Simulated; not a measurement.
# SiOs: how the settings move a relaxation

Aim: see which settings change the result for SiOs, by how much, and at what cost.

Computed with an electronic-structure code (reference: DFT, r2SCAN, PAW with the program's default frozen-core files, scalar-relativistic; relaxation of cell and atoms, unless a step's input says otherwise).

1 further run of the same task is left out (it didn't finish).

### Step 1. The system as given

The structure is cubic, space group Pm-3m (No. 221). Conventional cell: a = 2.938 Å, b = 2.938 Å, c = 2.938 Å, α = 90.00°, β = 90.00°, γ = 90.00°. Si (site symmetry m-3m) has 8 Os at 2.54 Å as nearest neighbours. Os (site symmetry m-3m) has 8 Si at 2.54 Å as nearest neighbours.

Structure file:

```cif
data_structure
_symmetry_space_group_name_H-M 'P 1'
_symmetry_Int_Tables_number 1
_cell_length_a 2.9378
_cell_length_b 2.9378
_cell_length_c 2.9378
_cell_angle_alpha 90.000
_cell_angle_beta 90.000
_cell_angle_gamma 90.000
_cell_volume 25.35
loop_
_atom_site_label
_atom_site_type_symbol
_atom_site_fract_x
_atom_site_fract_y
_atom_site_fract_z
_atom_site_occupancy
Si1 Si 0.50000 0.50000 0.50000 1
Os1 Os 0.00000 0.00000 0.00000 1
```

### Step 2. The reference run

Input file input.yaml:

```yaml
crystal:
  lattice:
    - [2.937789, 0.0, 0.0]
    - [0.0, 2.937789, 0.0]
    - [0.0, 0.0, 2.937789]
  atoms:
    - { symbol: Si, position: [0.5, 0.5, 0.5] }
    - { symbol: Os, position: [0.0, 0.0, 0.0] }
kpoints:
  mp_grid: { grid: [14, 14, 14] }
scf:
  occupations: { method: fermi_dirac, width: 0.08 }
hamiltonian:
  xc: r2scan
  pseudopotentials: { kind: paw }
relax:
  f_tol: 0.002
  max_steps: 80
  cell: {}
output:
  forces: true
  stress: true
  write_density: true
  write_potential: true
  elf: true
  volumetric_format: npy
```

Command:

```bash
$ dft run input.yaml --threads 1 --pin off --max-ram 2560MiB --backend cpu --events-out ev --progress --plain --runs-dir out
```

Excerpt of the output:

```text
[...]
Basis set: ecut = 500 eV, 619 PW (Γ), exchange–correlation on 96×96×96 points (64 copies of the dense FFT grid, shifted against one another)
[...]
k-points: 120 of 2744
[...]
SCF iter   1: F=—  HF=-12037.354412 eV  |F-HF|=—  |Δ(HF+E_count)|=         —  Δρ=8.59e-3  dr2=8.41e-3  dr2_τ=5.13e-2  ethr=1.77e-3  ⟨swp⟩=5.2  Hψ=9059  notcnv=0
preconditioner: auto → none  [metal: Δε(μ)=0.065 eV  Ē_g=9.983 eV  σ=0.080 eV  W_gap=0.20  n_scr=6 (ndim 8)  ℏωp=25.5 eV  f_vac=0.000  D(μ)=0.30/eV (n_scr^D=0)  sad-step TF]
SCF iter   2: F=—  HF=-12037.394719 eV  |F-HF|=—  |Δ(HF+E_count)|=   4.03e-2  Δρ=5.53e-3  dr2=3.23e-3  dr2_τ=2.57e-4  ethr=4.20e-5  ⟨swp⟩=2.0  Hψ=3840  notcnv=0
[...]
relax step   1: F+E_penalty+E_count = -12037.39550835 eV  Δ(F+E_penalty+E_count) = +0.000e0 eV  max|allowed force component| = 9.049e-31 eV/Å  Δτ_max = 0.0000 Å  P = -0.627 GPa  Ω = 25.355 Å³  (7 SCF iters, dr2 threshold 1.00e-7 eV, accepted)
[...]
relax step   2: F+E_penalty+E_count = -12037.39561469 eV  Δ(F+E_penalty+E_count) = -1.063e-4 eV  max|allowed force component| = 4.068e-31 eV/Å  Δτ_max = 0.0000 Å  P = +0.303 GPa  Ω = 25.280 Å³  energy of the carried Pulay correction = +3.031e-5 eV  (4 SCF iter
[...]
relax step   3: F+E_penalty+E_count = -12037.39562751 eV  Δ(F+E_penalty+E_count) = -1.281e-5 eV  max|allowed force component| = 8.875e-31 eV/Å  Δτ_max = 0.0000 Å  P = -0.002 GPa  Ω = 25.305 Å³  energy of the carried Pulay correction = +2.044e-5 eV  (2 SCF iter
[...]
SCF iter   4: F=—  HF=-12037.395607 eV  |F-HF|=—  |Δ(HF+E_count)|=   1.72e-9  Δρ=1.14e-6  dr2=9.71e-11  dr2_τ=3.12e-11  ethr=2.17e-11  ⟨swp⟩=2.7  Hψ=2612  notcnv=0
SCF iter   5: F=-12037.395607 eV  HF=-12037.395607 eV  |F-HF|=5.46e-12  |Δ(HF+E_count)|=  1.13e-10  Δρ=1.02e-7  dr2=7.26e-13  dr2_τ=2.52e-13  ethr=1.00e-12  ⟨swp⟩=5.2  Hψ=6546  notcnv=0
[...]
relax step   4: F+E_penalty+E_count = -12037.39560736 eV  Δ(F+E_penalty+E_count) = +2.015e-5 eV  max|allowed force component| = 2.465e-32 eV/Å  Δτ_max = 0.0000 Å  P = -0.002 GPa  Ω = 25.305 Å³  stress off target by 2.08e-3 GPa  SCF on the basis re-selected at 
[...]
SCF converged after 5 iterations
Free energy (F): -12037.395607 eV
[...]
E sigma→0 (E₀):  -12037.392501 eV
[...]
Fermi energy:    20.849395 eV
[...]
  P = ⅓ Tr σ = -0.0021 GPa (-0.021 kbar)
[...]
--- Relaxed structure (3 steps of the walk, 3 accepted, 1 SCFs on fresh bases) ---
[...]
```

It took 18 s on 1 thread of Intel Xeon Platinum 8259CL at 2.50GHz (Skylake/Cascade Lake), shared host; peak memory 0.48 GiB.

### Step 3. Variant: xc_grid 2

input.yaml: that of step 2 with these lines changed.

```diff
@@ -22,5 +22,3 @@
   stress: true
-  write_density: true
-  write_potential: true
-  elf: true
-  volumetric_format: npy
+basis:
+  xc_grid: 2
```

Command:

```bash
$ dft run input.yaml --threads 1 --pin off --max-ram 2560MiB --backend cpu --events-out ev --progress --plain --runs-dir out
```

Output:

```text
Engine: dft
Pseudopotentials: kind: paw
Pseudopotential: Si, paw, valence charge 4, recommended cutoff 500 eV (meta_gga), Si.paw
Pseudopotential: Os, paw, valence charge 16, recommended cutoff 500 eV (meta_gga), Os.paw
Functional definition: r2SCAN
  parameter k0 = 0.174
  parameter k1 = 0.065
  parameter a1 = 4.9479
  exchange = r2scan_x(k0 = k0, k1 = k1, a1 = a1)
  correlation = r2scan_c
Crystal: 2 atoms, lattice volume = 25.355 Å³
Basis set: ecut = 500 eV, 619 PW (Γ), exchange–correlation on 48×48×48 points (8 copies of the dense FFT grid, shifted against one another)
Bands: 14, of which v1, the nominal top of the filled ones, is band 10 counted from 1 (9 counted from 0)
Symmetry: 48 space group operations
Space group: Pm-3m (ITA 221), of the structure as read, at distance tolerance 2.9e-5 Å
k-points: 120 of 2744
Non-local potential: Si, projectors of the file, l = 0: 2, l = 1: 2, l = 2: 2
Non-local potential: Os, projectors of the file, l = 0: 3, l = 1: 2, l = 2: 2, l = 3: 1
PAW form: soft (Blöchl's): semilocal exchange-correlation on the pseudo side does not see the compensation charge
PAW frozen core: Si, regenerated for the run's functional (the file was generated under x = pbe(κ = 0.804, μ = 0.2195149727645171), c = pbe(β = 0.06672455060314922))
PAW frozen core: Os, regenerated for the run's functional (the file was generated under x = pbe(κ = 0.804, μ = 0.2195149727645171), c = pbe(β = 0.06672455060314922))
PAW one-centre angular grid: Si, 302 points (default); XC on 160 Gauss nodes
PAW one-centre angular grid: Os, 590 points (default); XC on 160 Gauss nodes
Initial density: superposition of atomic densities (neutral atoms: chi_scale 0, normalization atom), corrected by the library's trained network
Initial wavefunctions: pseudopotential atomic-orbital guess
Functional: x = r2scan, c = r2scan; τ floored in thin density (d = 2e-4 eV/Å³)
SCF iter   1: F=—  HF=-12037.354417 eV  |F-HF|=—  |Δ(HF+E_count)|=         —  Δρ=8.59e-3  dr2=8.41e-3  dr2_τ=5.13e-2  ethr=1.77e-3  ⟨swp⟩=5.2  Hψ=9059  notcnv=0
preconditioner: auto → none  [metal: Δε(μ)=0.065 eV  Ē_g=9.983 eV  σ=0.080 eV  W_gap=0.20  n_scr=6 (ndim 8)  ℏωp=25.5 eV  f_vac=0.000  D(μ)=0.30/eV (n_scr^D=0)  sad-step TF]
SCF iter   2: F=—  HF=-12037.394721 eV  |F-HF|=—  |Δ(HF+E_count)|=   4.03e-2  Δρ=5.53e-3  dr2=3.23e-3  dr2_τ=2.57e-4  ethr=4.20e-5  ⟨swp⟩=2.0  Hψ=3840  notcnv=0
SCF iter   3: F=—  HF=-12037.396483 eV  |F-HF|=—  |Δ(HF+E_count)|=   1.76e-3  Δρ=3.13e-3  dr2=3.79e-3  dr2_τ=7.76e-4  ethr=1.61e-5  ⟨swp⟩=2.0  Hψ=2683  notcnv=0
SCF iter   4: F=—  HF=-12037.395480 eV  |F-HF|=—  |Δ(HF+E_count)|=   1.00e-3  Δρ=7.60e-4  dr2=3.61e-5  dr2_τ=9.19e-6  ethr=1.61e-5  ⟨swp⟩=2.3  Hψ=2285  notcnv=0
SCF iter   5: F=—  HF=-12037.395508 eV  |F-HF|=—  |Δ(HF+E_count)|=   2.76e-5  Δρ=1.22e-4  dr2=3.33e-6  dr2_τ=5.02e-7  ethr=1.80e-7  ⟨swp⟩=2.1  Hψ=2444  notcnv=0
SCF iter   6: F=—  HF=-12037.395509 eV  |F-HF|=—  |Δ(HF+E_count)|=   5.61e-7  Δρ=2.41e-5  dr2=1.09e-7  dr2_τ=8.22e-9  ethr=1.67e-8  ⟨swp⟩=2.1  Hψ=2389  notcnv=0
SCF iter   7: F=-12037.395509 eV  HF=-12037.395509 eV  |F-HF|=7.40e-10  |Δ(HF+E_count)|=   4.83e-8  Δρ=2.81e-6  dr2=1.03e-9  dr2_τ=5.48e-11  ethr=5.00e-10  ⟨swp⟩=4.0  Hψ=5279  notcnv=0
SCF 1 converged in 7 iterations: F = -12037.395509 eV  dr2 = 1.03e-9
relax step   1: F+E_penalty+E_count = -12037.39550866 eV  Δ(F+E_penalty+E_count) = +0.000e0 eV  max|allowed force component| = 1.900e-31 eV/Å  Δτ_max = 0.0000 Å  P = -0.626 GPa  Ω = 25.355 Å³  (7 SCF iters, dr2 threshold 1.00e-7 eV, accepted)
Crystal: 2 atoms, lattice volume = 25.281 Å³
Initial density: handed on by an earlier stage of this run
Initial wavefunctions: those handed on with the density
iter 1 solved again at ethr=1.16e-8 eV; its pass at ethr=3.10e-3 eV (dr2=2.32e-6 eV) is discarded
SCF iter   1: F=—  HF=-12037.395407 eV  |F-HF|=—  |Δ(HF+E_count)|=         —  Δρ=1.05e-4  dr2=1.96e-6  dr2_τ=2.67e-4  ethr=1.16e-8  ⟨swp⟩=2.2  Hψ=10578  notcnv=0
preconditioner: auto → none  [metal: Δε(μ)=0.077 eV  Ē_g=9.994 eV  σ=0.080 eV  W_gap=0.23  n_scr=6 (ndim 8)  ℏωp=25.6 eV  f_vac=0.000  D(μ)=0.30/eV (n_scr^D=0)]
SCF iter   2: F=—  HF=-12037.395615 eV  |F-HF|=—  |Δ(HF+E_count)|=   2.08e-4  Δρ=9.60e-5  dr2=2.23e-6  dr2_τ=1.45e-7  ethr=9.82e-9  ⟨swp⟩=2.0  Hψ=2895  notcnv=0
SCF iter   3: F=—  HF=-12037.395615 eV  |F-HF|=—  |Δ(HF+E_count)|=   1.42e-7  Δρ=5.18e-5  dr2=3.83e-7  dr2_τ=1.83e-7  ethr=9.82e-9  ⟨swp⟩=2.0  Hψ=2358  notcnv=0
SCF iter   4: F=-12037.395615 eV  HF=-12037.395615 eV  |F-HF|=1.60e-8  |Δ(HF+E_count)|=   7.19e-8  Δρ=1.80e-5  dr2=4.20e-8  dr2_τ=1.52e-8  ethr=1.00e-9  ⟨swp⟩=4.0  Hψ=5277  notcnv=0
SCF 2 converged in 4 iterations: F = -12037.395615 eV  dr2 = 4.20e-8
relax step   2: F+E_penalty+E_count = -12037.39561463 eV  Δ(F+E_penalty+E_count) = -1.060e-4 eV  max|allowed force component| = 1.921e-31 eV/Å  Δτ_max = 0.0000 Å  P = +0.303 GPa  Ω = 25.281 Å³  energy of the carried Pulay correction = +3.024e-5 eV  (4 SCF iters, dr2 threshold 2.00e-7 eV, accepted)
Crystal: 2 atoms, lattice volume = 25.305 Å³
iter 1 solved again at ethr=6.01e-10 eV; its pass at ethr=3.10e-3 eV (dr2=1.20e-7 eV) is discarded
SCF iter   1: F=—  HF=-12037.395606 eV  |F-HF|=—  |Δ(HF+E_count)|=         —  Δρ=2.06e-5  dr2=8.02e-8  dr2_τ=2.85e-5  ethr=6.01e-10  ⟨swp⟩=3.0  Hψ=10863  notcnv=0
preconditioner: auto → none  [metal: Δε(μ)=0.077 eV  Ē_g=9.982 eV  σ=0.080 eV  W_gap=0.23  n_scr=6 (ndim 8)  ℏωp=25.6 eV  f_vac=0.000  D(μ)=0.30/eV (n_scr^D=0)]
SCF iter   2: F=-12037.395627 eV  HF=-12037.395627 eV  |F-HF|=1.09e-7  |Δ(HF+E_count)|=   2.19e-5  Δρ=2.34e-5  dr2=1.70e-7  dr2_τ=8.88e-9  ethr=4.01e-10  ⟨swp⟩=3.0  Hψ=6603  notcnv=0
SCF 3 converged in 2 iterations: F = -12037.395627 eV  dr2 = 1.70e-7
relax step   3: F+E_penalty+E_count = -12037.39562737 eV  Δ(F+E_penalty+E_count) = -1.274e-5 eV  max|allowed force component| = 1.298e-30 eV/Å  Δτ_max = 0.0000 Å  P = -0.002 GPa  Ω = 25.305 Å³  energy of the carried Pulay correction = +2.040e-5 eV  (2 SCF iters, dr2 threshold 2.00e-7 eV, accepted)
Initial wavefunctions: pseudopotential atomic-orbital guess (no wavefunctions were taken with the density)
iter 1 solved again at ethr=3.75e-8 eV; its pass at ethr=3.10e-3 eV (dr2=7.50e-6 eV) is discarded
SCF iter   1: F=—  HF=-12037.395607 eV  |F-HF|=—  |Δ(HF+E_count)|=         —  Δρ=2.42e-5  dr2=1.70e-7  dr2_τ=1.01e-8  ethr=3.75e-8  ⟨swp⟩=2.9  Hψ=13242  notcnv=0
preconditioner: auto → none  [metal: Δε(μ)=0.077 eV  Ē_g=9.983 eV  σ=0.080 eV  W_gap=0.23  n_scr=6 (ndim 8)  ℏωp=25.6 eV  f_vac=0.000  D(μ)=0.30/eV (n_scr^D=0)]
SCF iter   2: F=—  HF=-12037.395607 eV  |F-HF|=—  |Δ(HF+E_count)|=   8.57e-9  Δρ=1.57e-5  dr2=6.56e-8  dr2_τ=2.71e-8  ethr=8.52e-10  ⟨swp⟩=2.0  Hψ=2388  notcnv=0
SCF iter   3: F=—  HF=-12037.395607 eV  |F-HF|=—  |Δ(HF+E_count)|=   1.42e-8  Δρ=6.59e-6  dr2=4.32e-9  dr2_τ=1.10e-9  ethr=3.28e-10  ⟨swp⟩=2.3  Hψ=2311  notcnv=0
SCF iter   4: F=—  HF=-12037.395607 eV  |F-HF|=—  |Δ(HF+E_count)|=   1.71e-9  Δρ=1.14e-6  dr2=9.74e-11  dr2_τ=3.14e-11  ethr=2.16e-11  ⟨swp⟩=2.7  Hψ=2611  notcnv=0
SCF iter   5: F=-12037.395607 eV  HF=-12037.395607 eV  |F-HF|=7.28e-12  |Δ(HF+E_count)|=  1.09e-10  Δρ=1.03e-7  dr2=7.38e-13  dr2_τ=2.53e-13  ethr=1.00e-12  ⟨swp⟩=5.2  Hψ=6545  notcnv=0
SCF 4 converged in 5 iterations: F = -12037.395607 eV  dr2 = 7.38e-13
relax step   4: F+E_penalty+E_count = -12037.39560722 eV  Δ(F+E_penalty+E_count) = +2.015e-5 eV  max|allowed force component| = 5.136e-32 eV/Å  Δτ_max = 0.0000 Å  P = -0.002 GPa  Ω = 25.305 Å³  stress off target by 2.07e-3 GPa  SCF on the basis re-selected at this cell (its energy is not comparable with the rows above)  (5 SCF iters)
basis re-selected at this cell: Δ(F+E_penalty+E_count) = +2.015e-5 eV, ΔP = -0.000 GPa vs the last step (what re-selecting the basis moved, of the pressure what is left beyond the Pulay correction that the steps carried, after the strain that the cell walked since its last selection, with what the two solves' SCF thresholds leave and, on support functions, any second-order correction that the steps lacked; it is no measure of the basis error at this ecutwfc). This SCF's stress stands 2.07e-3 GPa from its target on what of the cell is left free (relax.cell.stress_tol is 5.00e-2 GPa) and its largest allowed force component is 5.14e-32 eV/Å (relax.f_tol is 2.00e-3 eV/Å): within both
SCF converged after 5 iterations
Free energy (F): -12037.395607 eV
Harris-Foulkes:  -12037.395607 eV  (|F-HF|=7.28e-12)
Internal energy: -12037.389394 eV  (E = F + TS)
E sigma→0 (E₀):  -12037.392501 eV
Entropy (-TS):   -0.006213 eV (-3.107 meV/atom)
Fermi energy:    20.849308 eV
--- Per-component energies (eV) ---
  E_band       = -106.810668
  E_kinetic    = 613.186946
  E_local      = -1147.894791  (includes V_loc(G=0)·N_el)
  E_nonlocal   = 21.376419
  E_hartree    = 487.722623
  E_xc         = -307.881550
  E_vxc        = -369.754733  (∫ρ·V_xc dr)
  E_paw        = -9559.093862  (= ΣΔE_a)
  E_vpaw       = -220.202260  (= ΣTr[D̂ρ^β])
  E_aug_tail   = -0.000130  (compensation charges beyond the density's cutoff)
  E_vtau       = 21.032637  (kinetic-family band-sum trace: ∫τ·v_τ [+ j·A + Jᵃ·Aᵃ] dr)
  E_ewald      = -2144.343603
  E_core_change = -0.461446  (= ΣΔE_core)
  E_smearing   = -0.006213  (= −TS)
  E_closure    = 0.000000  (closes the sum)
  Σ components = -12037.395607   (vs F -12037.395607, Δ=0.00e0)
--- Forces (eV/Å), atoms counted from 1 ---
  atom   1  Si     0.00000000    -0.00000000     0.00000000
  atom   2  Os    -0.00000000    -0.00000000     0.00000000
  max |Σ_I F_I| component: 1.73e-31 eV/Å
--- Stress (GPa, compression-positive) ---
       -0.002073       0.000000      -0.000000
       -0.000000      -0.002073       0.000000
       -0.000000       0.000000      -0.002073
  P = ⅓ Tr σ = -0.0021 GPa (-0.021 kbar)
--- Relaxed structure (3 steps of the walk, 3 accepted, 1 SCFs on fresh bases) ---
  F+E_penalty+E_count = -12037.39560722 eV   max|allowed force component| = 5.136e-32 eV/Å   (the final SCF, on the basis selected at the relaxed cell)
  cell:  # Å, volume = 25.3047 Å³
    - [2.9358506576233867, 7.22850659465652e-35, 8.024708101613482e-36]
    - [-5.611026367925052e-35, 2.9358506576233867, 0.0]
    - [8.024708101613482e-36, 0.0, 2.9358506576233867]
  atoms:
    - { symbol: Si, position: [0.5, 0.5, 0.5] }
    - { symbol: Os, position: [-2.7742272047792385e-37, -1.2804125560520048e-37, 2.9113210895319665e-50] }
```

It took 15 s on 1 thread of Intel Xeon Platinum 8259CL at 2.50GHz (Skylake/Cascade Lake), shared host; peak memory 0.43 GiB.

Changing the numerical grids leaves the energy as it was (0.0 meV/atom).

### Step 4. Side by side

```tsv
run	ending	energy change	pressure (GPa)	gap (eV)	force (eV/Å)	cycles	time
reference	converged	0	0.0	0.00	0.00	18	18 s
1: xc_grid 2	converged	0.0 meV/atom	0.0	0.00	0.00	18	15 s
```

Times don't compare one to one where runs were asked for different outputs or read a saved state (see the inputs); cycles may leave out searches for a lower state.

What this shows: Changing the numerical grids leaves the energy as it was (0.0 meV/atom). The reference leaves spin out although Os can carry a moment, so its state need not be the lowest.
